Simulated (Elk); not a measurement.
Write the native input for Elk 11.2.3 (patched build) that does the following.

```
Task                : single point
Functional          : PBE
Potentials or basis : APW+lo converged
rgkmax              : 10
k mesh              : 10 × 10 × 10
Occupations         : fermi-dirac, width 0.05 eV
Spin                : no spin polarisation
tasks               : [0]
Muffin-tin radii    : Sn 2.6 bohr
gmaxvr              : 20
lmaxapw             : 10
lmaxo               : 10
nrmtscf             : 1.5
nxlo                : 2
lorbcnd             : yes
nempty              : 8
epspot              : 1e-06
epsengy             : 1e-05
maxscl              : 120
tforce              : yes
```

Crystal: Sn.

```
Sn
1.0
    -1.96923    2.05623    1.62201
     2.04455   -2.03890    1.69286
     1.97855    2.04822   -1.60084
Sn
1
Direct
  0.00815 0.00113 0.99938
```

The cell isn't the ideal one: cell strained at random at fixed volume.

These files were run (other wordings do the same):

elk.in

```
tasks
  0

xctype
  20

rgkmax
  10.0

gmaxvr
  20.0

lmaxapw
  10

lmaxo
  10

nrmtscf
  1.5

nxlo
  2

lorbcnd
  .true.

nempty
  8

epspot
  1e-06

epsengy
  1e-05

maxscl
  120

stype
  3

swidth
  0.001837466

tforce
  .true.

sppath
  './'

avec
  -3.72129970722 3.88570588006 3.06514900223
  3.86363198920 -3.85296259550 3.19904932624
  3.73891384443 3.87057673271 -3.02514350017

atoms
  1
  'Sn.in'
  1
  0.0081510000 0.0011320000 -0.0006220000   0.000 0.000 0.000

ngridk
  10 10 10
```

Sn.in

```
 'Sn'                                       : spsymb
 'tin'                                      : spname
  -50.0000                                  : spzn
   216395.0922                              : spmass
  0.282843E-06    2.6000    49.2770    600    : rminsp, rmt, rmaxsp, nrmt
  17                                        : nstsp
   1   0   1   2.00000  T                   : nsp, lsp, ksp, occsp, spcore
   2   0   1   2.00000  T
   2   1   1   2.00000  T
   2   1   2   4.00000  T
   3   0   1   2.00000  T
   3   1   1   2.00000  T
   3   1   2   4.00000  T
   3   2   2   4.00000  T
   3   2   3   6.00000  T
   4   0   1   2.00000  T
   4   1   1   2.00000  F
   4   1   2   4.00000  F
   4   2   2   4.00000  F
   4   2   3   6.00000  F
   5   0   1   2.00000  F
   5   1   1   1.00000  F
   5   1   2   1.00000  F
   1                                        : apword
    0.1500   0  F                           : apwe0, apwdm, apwve
   0                                        : nlx
   5                                        : nlorb
   0   2                                    : lorbl, lorbord
    0.1500   0  F                           : lorbe0, lorbdm, lorbve
    0.1500   1  F
   1   2                                    : lorbl, lorbord
    0.1500   0  F                           : lorbe0, lorbdm, lorbve
    0.1500   1  F
   2   2                                    : lorbl, lorbord
    0.1500   0  F                           : lorbe0, lorbdm, lorbve
    0.1500   1  F
   1   2                                    : lorbl, lorbord
    0.1500   0  F                           : lorbe0, lorbdm, lorbve
   -3.1993   0  T
   2   2                                    : lorbl, lorbord
    0.1500   0  F                           : lorbe0, lorbdm, lorbve
   -0.9327   0  T
```

Potentials or basis: APW+lo converged.

Command:

```sh
$ OMP_NUM_THREADS=2 elk
```

Results of the run:

* Band gap on the k mesh: none (metal or under the smearing width)
* Density of states at the Fermi level: 0.50 states/eV per cell

Run time: 2.6 min on 2 threads of Arm Neoverse V2, on a shared host, peak memory 0.19 GiB.
